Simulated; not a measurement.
## Hf₂S: equilibrium cell

Method: plane-wave DFT with PAW (420 eV, 500 eV for r²SCAN). Each run relaxes cell and atoms to zero pressure from this start:

```yaml
crystal:
  lattice:
    - [3.37427, 0.00000, 0.00000]
    - [-1.68714, 2.92221, 0.00000]
    - [0.00000, 0.00000, 11.71741]
  atoms:
    - { symbol: Hf, position: [0.66667, 0.33333, 0.89981] }
    - { symbol: Hf, position: [0.33333, 0.66667, 0.39981] }
    - { symbol: Hf, position: [0.66667, 0.33333, 0.60019] }
    - { symbol: Hf, position: [0.33333, 0.66667, 0.10019] }
    - { symbol: S, position: [0.00000, 0.00000, 0.75000] }
    - { symbol: S, position: [0.00000, 0.00000, 0.25000] }
```

| Quantity | Value |
| --- | --- |
| Γ-centred k-mesh | 12×12×4 |
| occupation rule | Gaussian smearing, 0.1 eV |
| spin treatment | unpolarised |

Lengths are those of the conventional cell, space group P6_3/mmc.

```csv
functional,a (Å),c (Å),volume (Å³/atom),gap on mesh (eV)
PBEsol,3.346,11.665,18.85,metal
PBE,3.388,11.805,19.56,metal
r2SCAN,3.382,11.740,19.38,metal
```

Problem. What does LDA give?

Solution. It gives:

```json
{"functional": "LDA", "a (Å)": "3.319", "c (Å)": "11.563", "volume (Å³/atom)": "18.39", "gap on mesh (eV)": "metal"}
```

Cost: 4 runs of about 17 core-minutes in all, on Arm Neoverse V1 (shared hosts).